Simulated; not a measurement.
Runs of the program on CrN. The structure is cubic, space group F-43m (No. 216). Conventional cell: a = 4.400 Å, b = 4.400 Å, c = 4.400 Å, α = 90.00°, β = 90.00°, γ = 90.00°. Cr (site symmetry -43m) is surrounded by 4 N at 1.91 Å. N (site symmetry -43m) has 4 Cr at 1.91 Å as nearest neighbours. The cell comes from a database or a generator and needn't be the stable form of this composition.

| task | level | cell | k mesh | atoms under strain | gap on the mesh (eV) | pressure (GPa) | moment (μB) | relaxed volume (Å³/atom) |
| --- | --- | --- | --- | --- | --- | --- | --- | --- |
| relaxation of cell and atoms | PBEsol+D3(BJ) | relaxed | 10 × 10 × 10 | - | none | 0.0 | (a) | 9.96 |
| relaxation of cell and atoms | BLYP+D3(BJ) | relaxed | 10 × 10 × 10 | - | none | 0.0 | 1.82 | 10.49 |
| phonons | LDA | as given | 7 × 7 × 7 | - | none | - | 1.70 | - |
| relaxation of cell and atoms | BLYP+D4 | relaxed | 10 × 10 × 10 | - | none | 0.0 | (b) | 10.21 |
| elastic constants | LDA | as given | 7 × 7 × 7 | clamped | none | -17.7 | 1.70 | - |

Alike in all rows: potentials or basis built-in PAW; spin collinear, ferromagnetic start; cutoff (eV) 420; smearing fermi-dirac 0.05 eV.

Estimate the missing entries.

(a) 1.61; (b) 1.72.

Caveats: a cell with one magnetic atom can't hold antiferromagnetic order, which such compounds often take; the PAW data sets come from PBE, with cores solved anew for the run's functional, which leaves a small shift of forces and pressure; the plane-wave basis is chosen anew once the cell has moved, so the energies of steps on either side of that aren't comparable (some runs); pairwise dispersion overbinds metals, which lowers pressure and volume (some runs); the cell is more than 3 GPa from zero pressure, which shifts response properties (some runs); elastic constants of metals need much finer meshes, so these are rough (some runs); so large a pressure means that the cell lies far from this level's equilibrium, or that cutoff or potentials fall short (some runs).

A gap of «none» marks a metal or a gap under the smearing width.

Runs at the PBE level aren't shown here.

Wall times: LDA phonon run, 16 s; LDA elastic-constant run (2 atoms), 23 s; PBEsol+D3(BJ) cell relaxation (2 atoms), 32 s; BLYP+D3(BJ) cell relaxation (2 atoms), 33 s; BLYP+D4 cell relaxation (2 atoms), 48 s. They ran on 2 threads of Intel Xeon at 2.5 GHz (Skylake/Cascade Lake). Launch command: `dft run input.yaml --threads 2 --pin off --max-ram 5632MiB --backend cpu --events-out ev --progress --plain --runs-dir out`. Each time covers all that its run computed. The hosts were shared, so the times are rough. The program was a development build.
